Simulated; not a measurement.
# Relaxation path: LaZn₂

DFT, PBE, PAW with the program's default frozen-core files, scalar-relativistic; a Γ-centred 8×8×8 k mesh, Fermi–Dirac smearing of 0.05 eV, no spin polarisation. The run relaxes cell and atoms at a target pressure of 0 GPa.

Command: `dft run input.yaml --threads 2 --pin off --max-ram 5120MiB --backend cpu --events-out ev --progress --plain --runs-dir out` It took 37 s on 2 threads of AMD EPYC 9B45 (Zen 5), on a shared host, peak memory 0.81 GiB.

```yaml
crystal:
  lattice:
    - [-2.3385, 3.8075, 3.8745]
    - [2.3385, -3.8075, 3.8745]
    - [2.3385, 3.8075, -3.8745]
  atoms:
    - { symbol: La, position: [0.794, 0.544, 0.25] }
    - { symbol: La, position: [0.206, 0.456, 0.75] }
    - { symbol: Zn, position: [0.221, 0.164, 0.057] }
    - { symbol: Zn, position: [0.607, 0.164, 0.443] }
    - { symbol: Zn, position: [0.779, 0.836, 0.943] }
    - { symbol: Zn, position: [0.393, 0.836, 0.557] }
kpoints:
  mp_grid: { grid: [8, 8, 8] }
scf:
  occupations: { method: fermi_dirac, width: 0.05 }
hamiltonian:
  xc: pbe
  pseudopotentials: { kind: paw }
output:
  forces: true
  stress: true
  eigenvalues: true
relax:
  f_tol: 0.005
  max_steps: 50
  cell: {}
```

Each step lists its free energy a cell above the last geometry, the pressure, the cell vectors (Å), and Cartesian positions (Å) with forces (eV/Å).

The first step:

```
step 1  dF = 27.95 meV  P = -1.10 GPa
  cell -2.3385 3.8075 3.8745  2.3385 -3.8075 3.8745  2.3385 3.8075 -3.8745
  La 0.0000 1.9038 4.2155   0.0000 0.0000 -0.2609
  La 2.3385 1.9038 -0.3410   0.0000 0.0000 0.2609
  Zn 0.0000 0.4341 1.2708   0.0000 0.0966 0.0539
  Zn 0.0000 3.3734 1.2708   0.0000 -0.0966 0.0539
  Zn 2.3385 3.3734 2.6037   0.0000 -0.0966 -0.0539
  Zn 2.3385 0.4341 2.6037   0.0000 0.0966 -0.0539
```

Spin–orbit coupling is left out, which matters for the heavy atoms.

Problem. Where does the relaxation end, and by which steps?

Solution. After 5 geometries, with conventional a, b, c = 4.690, 7.577, 7.633 Å, at 22.601 Å³/atom (-1.73 % against the start) in space group Imma, with a shortest distance of 2.669 Å. The further steps:
```
step 2  dF = 2.74 meV  P = 0.42 GPa
  cell -2.3359 3.7736 3.8269  2.3359 -3.7736 3.8269  2.3359 3.7736 -3.8269
  La 0.0000 1.8868 4.0977   0.0000 0.0000 0.0880
  La 2.3359 1.8868 -0.2708   0.0000 0.0000 -0.0880
  Zn 0.0000 0.4418 1.2642   0.0000 -0.0294 -0.0180
  Zn 0.0000 3.3319 1.2642   0.0000 0.0294 -0.0180
  Zn 2.3359 3.3319 2.5626   0.0000 0.0294 0.0180
  Zn 2.3359 0.4418 2.5626   0.0000 -0.0294 0.0180
step 3  dF = 0.35 meV  P = -0.02 GPa
  cell -2.3412 3.7828 3.8317  2.3412 -3.7828 3.8317  2.3412 3.7828 -3.8317
  La 0.0000 1.8914 4.1202   0.0000 0.0000 -0.0062
  La 2.3412 1.8914 -0.2885   0.0000 0.0000 0.0062
  Zn 0.0000 0.4415 1.2644   0.0000 0.0054 -0.0071
  Zn 0.0000 3.3413 1.2644   0.0000 -0.0054 -0.0071
  Zn 2.3412 3.3413 2.5673   0.0000 -0.0054 0.0071
  Zn 2.3412 0.4415 2.5673   0.0000 0.0054 0.0071
step 4  dF = 0.23 meV  P = -0.11 GPa
  cell -2.3468 3.7909 3.8194  2.3468 -3.7909 3.8194  2.3468 3.7909 -3.8194
  La 0.0000 1.8954 4.1086   0.0000 0.0000 0.0095
  La 2.3468 1.8954 -0.2893   0.0000 0.0000 -0.0095
  Zn 0.0000 0.4477 1.2582   0.0000 -0.0015 -0.0032
  Zn 0.0000 3.3432 1.2582   0.0000 0.0015 -0.0032
  Zn 2.3468 3.3432 2.5611   0.0000 0.0015 0.0032
  Zn 2.3468 0.4477 2.5611   0.0000 -0.0015 0.0032
step 5  dF = 0.00 meV  P = -0.01 GPa
  cell -2.3449 3.7883 3.8164  2.3449 -3.7883 3.8164  2.3449 3.7883 -3.8164
  La 0.0000 1.8941 4.1104   0.0000 0.0000 0.0013
  La 2.3449 1.8941 -0.2940   0.0000 0.0000 -0.0013
  Zn 0.0000 0.4498 1.2562   0.0000 0.0000 0.0014
  Zn 0.0000 3.3385 1.2562   0.0000 0.0000 0.0014
  Zn 2.3449 3.3385 2.5602   0.0000 0.0000 -0.0014
  Zn 2.3449 0.4498 2.5602   0.0000 0.0000 -0.0014
step 6  dF = 0.55 meV  P = -0.01 GPa  (same geometry on a basis chosen anew; earlier energies don't compare to the last digit)
  cell -2.3449 3.7883 3.8164  2.3449 -3.7883 3.8164  2.3449 3.7883 -3.8164
  La 0.0000 1.8941 4.1104   0.0000 0.0000 0.0013
  La 2.3449 1.8941 -0.2940   0.0000 0.0000 -0.0013
  Zn 0.0000 0.4498 1.2562   0.0000 0.0000 0.0014
  Zn 0.0000 3.3385 1.2562   0.0000 0.0000 0.0014
  Zn 2.3449 3.3385 2.5602   0.0000 0.0000 -0.0014
  Zn 2.3449 0.4498 2.5602   0.0000 0.0000 -0.0014
```
